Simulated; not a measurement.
Runs of the program on NiS (Millerite). The structure is trigonal, space group R3m (No. 160). Conventional cell: a = 9.619 Å, b = 9.619 Å, c = 3.150 Å, α = 90.00°, β = 90.00°, γ = 120.00°. Ni (site symmetry m) is surrounded by 5 S at 2.26 to 2.38 Å and 2 Ni at 2.53 Å. Around S (site symmetry m) lie 5 Ni at 2.26 to 2.38 Å.

| task | level | cutoff (eV) | basis error allowed | pressure (GPa) | moment (μB) | largest force (eV/Å) |
| --- | --- | --- | --- | --- | --- | --- |
| band structure | PBEsol | 280 | 0.002 eV/atom | -7.9 | 0.00 | 0.18 |
| single point | PBEsol | 305 | 0.001 eV/atom | -7.9 | 0.00 | 0.18 |
| band structure | r2SCAN | 279 | 0.002 eV/atom | -4.0 | 0.00 | 0.21 |
| band structure | LDA | 280 | 0.002 eV/atom | -11.9 | 0.00 | (a) |

Alike in all rows: potentials or basis all-electron LAPW, scalar-relativistic; spin collinear, ferromagnetic start; cell as given; k mesh 9 × 9 × 9; smearing fermi-dirac 0.05 eV.

Question: Estimate the missing entries.

Answer: (a) 0.27.

Not every run made on this cell is shown here.

Run times: 4 timed runs behind this (inputs of 6 atoms) took 2.4 to 10 min of wall time each, on 4 threads of AMD EPYC (Zen 3) or Intel Xeon Platinum 8259CL (Skylake/Cascade Lake). The hosts were shared with other jobs. The program was a development build.
